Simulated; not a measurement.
## KLaGeSe₄: field gradients at two levels of theory

Cell: a Materials Project structure (computed, not necessarily an observed phase), taken as it stands.

Space group P2_1 (No. 4); a = 6.9997, b = 7.1258, c = 9.2011 Å, β = 107.64°.

| site | Wyckoff | site symmetry | x | y | z |
| --- | --- | --- | --- | --- | --- |
| K | 2a | 1 | 0.7420 | 0.4917 | 0.9366 |
| La | 2a | 1 | 0.7669 | 0.5029 | 0.4459 |
| Ge | 2a | 1 | 0.2174 | 0.4709 | 0.3172 |
| Se7 | 2a | 1 | 0.5817 | 0.9177 | 0.4254 |
| Se9 | 2a | 1 | 0.0126 | 0.7448 | 0.2836 |
| Se11 | 2a | 1 | 0.0289 | 0.7279 | 0.7305 |
| Se13 | 2a | 1 | 0.4179 | 0.4674 | 0.1532 |

One atom of each set is listed.

First run. The numbers come from a DFT calculation (PBE, plane waves and PAW, scalar-relativistic, 420 eV cutoff, Γ-centred 4×4×3 k-points, Fermi–Dirac smearing 0.02 eV).

```tsv
site	V_zz (10²¹ V/m²)	η
K	0.79	0.30
La	-5.79	0.48
Ge	-1.94	0.66
Se7	30.1	0.17
Se9	31.2	0.04
Se11	29.8	0.07
Se13	35.9	0.11
```

Second run. The same atoms and settings, except that the functional is r2SCAN and the cutoff is 500 eV.

**Question.** What does the second run give?

**Answer.** 

```tsv
site	V_zz	η	change of V_zz
K	0.80	0.34	+0.01
La	-5.92	0.49	-0.13
Ge	-2.18	0.62	-0.24
Se7	31.2	0.16	+1.11
Se9	32.4	0.05	+1.11
Se11	31.0	0.06	+1.16
Se13	36.9	0.11	+0.96
```

The largest change of V_zz is on Se11, from 29.8 to 31.0. In per cent, |V_zz| changes by +1 on K, +2 on La, +12 on Ge, +3 to +4 on Se (all sites that start above 0.5).

Without spin–orbit coupling (the program notes it for La) the gradients can shift by some per cent, and by up to a factor of two, as the program warns.
For the second run: The largest force is 0.3 eV/Å, so the atoms aren't at the calculated equilibrium and relaxing them would move these values.

Of two timed runs behind this (inputs of 14 atoms), the shorter took 2.3 min of wall time and the longer 4.6 min, on one thread of Arm Neoverse V2. Launch command: `dft run input.yaml --threads 1 --pin off --max-ram 2560MiB --backend cpu --events-out ev --progress --plain --runs-dir out`. The hosts were shared, and the program was a development build.
